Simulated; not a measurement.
**Two runs on TlSbTe2**

The cell is COD entry 2310909, as deposited and not checked against the literature; nothing was relaxed.

First run: DFT, PBE, PAW with the program's default frozen-core files, scalar-relativistic.

Command: `dft run input.yaml --threads 1 --pin off --max-ram 4096MiB --backend cpu --events-out ev --progress --plain --runs-dir out` The run took 58 s on 1 thread of Arm Neoverse V2 (shared host), peak memory 0.67 GiB.

```yaml
crystal:
  lattice:
    - [2.2124994778, 1.2773871691, 7.76767]
    - [-2.2124994778, 1.2773871691, 7.76767]
    - [0.0, -2.5547743382, 7.76767]
  atoms:
    - { symbol: Tl, position: [0.0, 0.0, 0.0] }
    - { symbol: Sb, position: [0.5, 0.5, 0.5] }
    - { symbol: Te, position: [0.243, 0.243, 0.243] }
    - { symbol: Te, position: [0.757, 0.757, 0.757] }
kpoints:
  mp_grid: { grid: [9, 9, 9] }
  band_path:
    path:
      - [0.0, 0.0, 0.0]
      - [0.5, 0.5, 0.5]
      - [0.8153043056, 0.1846956944, 0.5]
      - [0.5, -0.1846956944, 0.1846956944]
      - [0.5, 0.0, 0.0]
      - [0.0, 0.0, 0.0]
      - [0.3423478472, -0.3423478472, 0.0]
      - [0.6576521528, 0.0, 0.3423478472]
      - [0.5, 0.0, 0.5]
    npoints: 14
scf:
  occupations: { method: fermi_dirac, width: 0.05 }
hamiltonian:
  xc: pbe
  pseudopotentials: { kind: paw }
output:
  forces: true
  stress: true
  eigenvalues: true
  efg: { contact_densities: true }
  populations: true
  bader: true
  dos: { projected: true, de: 0.2, e_range: [-14, 8] }
  write_density: true
  write_potential: true
  elf: true
  volumetric_format: npy
```

Result: converged; pressure 1.41 GPa; largest force 0.295 eV/Å; a gap of under 0.03 eV on the k mesh; 6 SCF iterations.

Spin–orbit coupling is left out, though it moves levels of the heavy atoms by tenths of an eV or more.

The input is then changed:

```diff
@@ -34,9 +34,5 @@
   efg: { contact_densities: true }
   populations: true
-  bader: true
-  dos: { projected: true, de: 0.2, e_range: [-14, 8] }
-  write_density: true
-  write_potential: true
-  elf: true
-  volumetric_format: npy
+basis:
+  ecutwfc: "250 eV"
```

**Question.** What does the second run give?

**Answer.** It converged; energy at zero smearing +867.7 meV/atom from the first run; pressure 1.54 GPa; largest force 0.244 eV/Å; a gap of under 0.03 eV on the k mesh; 8 SCF iterations.

The results part of its log:

```
SCF 1 converged in 8 iterations: F = -31885.948646 eV  dr2 = 3.78e-8
  greatest PAW one-centre occupation: 1.009 electrons in one spin orbital (limit 2), on the Sb atom at site 1 (counted from 0), in its partial waves of l = 2
NSCF: frozen V_eff on 113 k-points
SCF converged after 8 iterations
Free energy (F): -31885.948646 eV
Harris-Foulkes:  -31885.948646 eV  (|F-HF|=1.18e-8)
Internal energy: -31885.948309 eV  (E = F + TS)
E sigma→0 (E₀):  -31885.948477 eV
Entropy (-TS):   -0.000337 eV (-0.084 meV/atom)
Fermi energy:    9.029768 eV
--- Per-component energies (eV) ---
  E_band       = -728.679583
  E_kinetic    = 917.898756
  E_local      = -5202.925208  (includes V_loc(G=0)·N_el)
  E_nonlocal   = 46.765617
  E_hartree    = 2742.636685
  E_xc         = -621.121185
  E_vxc        = -450.602195  (∫ρ·V_xc dr)
  E_paw        = -24057.807332  (= ΣΔE_a)
  E_vpaw       = -1525.087570  (= ΣTr[D̂ρ^β])
  E_aug_tail   = -0.007223  (compensation charges beyond the density's cutoff)
  E_ewald      = -5711.388418
  E_smearing   = -0.000337  (= −TS)
  E_closure    = -0.000000  (closes the sum)
  Σ components = -31885.948646   (vs F -31885.948646, Δ=0.00e0)
--- Forces (eV/Å), atoms counted from 1 ---
  atom   1  Tl     0.00000000     0.00000000     0.00000000
  atom   2  Sb     0.00000000    -0.00000000    -0.00000000
  atom   3  Te     0.00000000    -0.00000000    -0.24436622
  atom   4  Te    -0.00000000     0.00000000     0.24436622
  max |Σ_I F_I| component: 1.11e-16 eV/Å
--- Stress (GPa, compression-positive) ---
        1.689959       0.000000       0.000000
        0.000000       1.689959       0.000000
        0.000000       0.000000       1.243469
  P = ⅓ Tr σ = 1.5411 GPa (15.411 kbar)
--- PAW observables at the nuclei: V_zz in 10²¹ V/m², potentials from the cell's mean, atoms counted from 1 ---
  atom   1  Tl V_zz =    -4.645354   η = 0.0000   by run symmetry: allowed
            electrostatic potential = -17130.650440 V   contact ρ = 15283904.344858 e/Å³
  atom   2  Sb V_zz =    -0.643005   η = 0.0000   by run symmetry: allowed
            electrostatic potential = -8406.773642 V   contact ρ = 1350189.100835 e/Å³
  atom   3  Te V_zz =    +1.016345   η = 0.0000   by run symmetry: allowed
            electrostatic potential = -8646.972498 V   contact ρ = 1468750.662692 e/Å³
  atom   4  Te V_zz =    +1.016345   η = 0.0000   by run symmetry: allowed
            electrostatic potential = -8646.972498 V   contact ρ = 1468750.662692 e/Å³
--- Band table (eV; the first three rows and the last of 85) ---
  k-point 0: bands = ["-28.2607", "-28.2568", "-28.2568", "-28.2528", "-28.2528", "-28.2400", "-28.2400", "-28.2388", "-28.2388", "-28.2385", "-21.1098", "-21.1085", "-21.1085", "-21.1035", "-21.1035", "-3.8454", "-2.5980", "-2.5980", "-2.5542", "-2.5382", "-2.5382", "-2.3581", "0.2398", "3.8031", "6.6671", "6.8329", "6.8329", "7.6332", "7.6332", "9.0276", "9.0474", "9.6311", "9.6311", "13.1191", "13.3869", "13.3869"]
  k-point 1: bands = ["-28.2652", "-28.2586", "-28.2526", "-28.2523", "-28.2495", "-28.2426", "-28.2413", "-28.2366", "-28.2361", "-28.2339", "-21.1177", "-21.1093", "-21.1060", "-21.1050", "-21.0936", "-3.7456", "-2.6771", "-2.5937", "-2.5554", "-2.5494", "-2.5373", "-2.2122", "0.2746", "3.5020", "6.4180", "6.6065", "6.6363", "7.4156", "7.5669", "8.3047", "9.7415", "9.8979", "10.5645", "12.4647", "12.9915", "13.1890"]
  k-point 2: bands = ["-28.2632", "-28.2560", "-28.2558", "-28.2499", "-28.2454", "-28.2454", "-28.2396", "-28.2379", "-28.2305", "-28.2255", "-21.1163", "-21.1100", "-21.1046", "-21.0969", "-21.0908", "-3.4632", "-2.7667", "-2.5767", "-2.5641", "-2.5342", "-2.5323", "-1.9891", "0.2778", "3.0286", "5.1371", "6.1842", "6.4817", "7.3566", "7.5032", "8.1442", "9.9873", "10.4498", "10.5673", "12.6943", "12.9415", "13.1904"]
  k-point 84: bands = ["-28.2507", "-28.2479", "-28.2471", "-28.2414", "-28.2394", "-28.2390", "-28.2367", "-28.2322", "-28.2300", "-28.2259", "-21.1096", "-21.1015", "-21.0917", "-21.0892", "-21.0878", "-3.6281", "-2.6709", "-2.5929", "-2.5860", "-2.5335", "-2.5323", "-2.5066", "0.9142", "2.8735", "6.0285", "6.5374", "6.7359", "7.6886", "8.1759", "8.5644", "9.6986", "9.9137", "9.9276", "12.4937", "12.8543", "12.8570"]
--- Löwdin populations: 4 sites ---
  site symbol       q [e]
     0     Tl     13.1321
     1     Sb     14.6534
     2     Te     16.0426
     3     Te     16.0426
  spilling = 0.002157 (of n_electrons = 60.000000)
```
